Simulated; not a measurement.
**Contact densities of SnSb against volume**

```xyz
2
Lattice="2.1534 1.2433 3.5737 -2.1534 1.2433 3.5737 0.0000 -2.4865 3.5737" Properties=species:S:1:pos:R:3 pbc="T T T"
Sn    0.0000    0.0000    0.0000
Sb    0.0000    0.0000    5.3606
```

Atom numbers follow the list: Sn1, Sb2.

The cell is COD entry 9013158, as deposited and not checked against the literature; nothing was relaxed. It is an old determination, and later ones may differ.

Spin–orbit coupling is left out, though it moves levels of the heavy atoms by tenths of an eV or more.

These are results of DFT, LDA, all-electron PAW with datasets made for the crystal, scalar-relativistic, not measurements.

Sampling and basis: a Γ-centred 12×12×12 k mesh, Fermi–Dirac smearing of 0.05 eV, cutoff 240 eV (chosen by the program for this cell), no spin polarisation.

The contact density is the mean electron density over the nuclear volume; its changes set Mössbauer isomer shifts. Changes below are taken from the unscaled cell, where it is 1.23137e+06 e/Å³ at Sn1, 1.34462e+06 e/Å³ at Sb2.

The datasets are made afresh for each cell, so very small changes are uncertain. Scalar relativity leaves out the p1/2 density at heavy nuclei.

(1) Does compression raise or lower the contact density at Sn1?

(2) Tabulate the changes with volume.

Answers

(1) It lowers it, by 9.95 e/Å³ over the whole range.

(2) 
```json
{"V/V(cell)": "0.9400", "P (GPa)": "1.4", "Δρ(0) Sn1 (e/Å³)": "-4.90", "Δρ(0) Sb2 (e/Å³)": "-3.65"}
{"V/V(cell)": "0.9600", "P (GPa)": "0.0", "Δρ(0) Sn1 (e/Å³)": "-3.29", "Δρ(0) Sb2 (e/Å³)": "-2.41"}
{"V/V(cell)": "0.9800", "P (GPa)": "-1.3", "Δρ(0) Sn1 (e/Å³)": "-1.65", "Δρ(0) Sb2 (e/Å³)": "-1.20"}
{"V/V(cell)": "0.9900", "P (GPa)": "-1.8", "Δρ(0) Sn1 (e/Å³)": "-0.83", "Δρ(0) Sb2 (e/Å³)": "-0.60"}
{"V/V(cell)": "1.0000", "P (GPa)": "-2.4", "Δρ(0) Sn1 (e/Å³)": "0.00", "Δρ(0) Sb2 (e/Å³)": "0.00"}
{"V/V(cell)": "1.0100", "P (GPa)": "-2.9", "Δρ(0) Sn1 (e/Å³)": "0.90", "Δρ(0) Sb2 (e/Å³)": "0.68"}
{"V/V(cell)": "1.0200", "P (GPa)": "-3.3", "Δρ(0) Sn1 (e/Å³)": "1.72", "Δρ(0) Sb2 (e/Å³)": "1.26"}
{"V/V(cell)": "1.0400", "P (GPa)": "-4.2", "Δρ(0) Sn1 (e/Å³)": "3.39", "Δρ(0) Sb2 (e/Å³)": "2.42"}
{"V/V(cell)": "1.0600", "P (GPa)": "-4.9", "Δρ(0) Sn1 (e/Å³)": "5.05", "Δρ(0) Sb2 (e/Å³)": "3.57"}
```

Cost: 9 timed runs behind this (inputs of 2 atoms) took 24 to 30 s of wall time each (median 25 s), on one thread of Arm Neoverse V1 or Arm Neoverse V2. Launch command: `dft run input.yaml --threads 1 --pin off --max-ram 3072MiB --backend cpu --events-out ev --progress --plain --runs-dir out`. The hosts were shared with other jobs. The program was a development build.
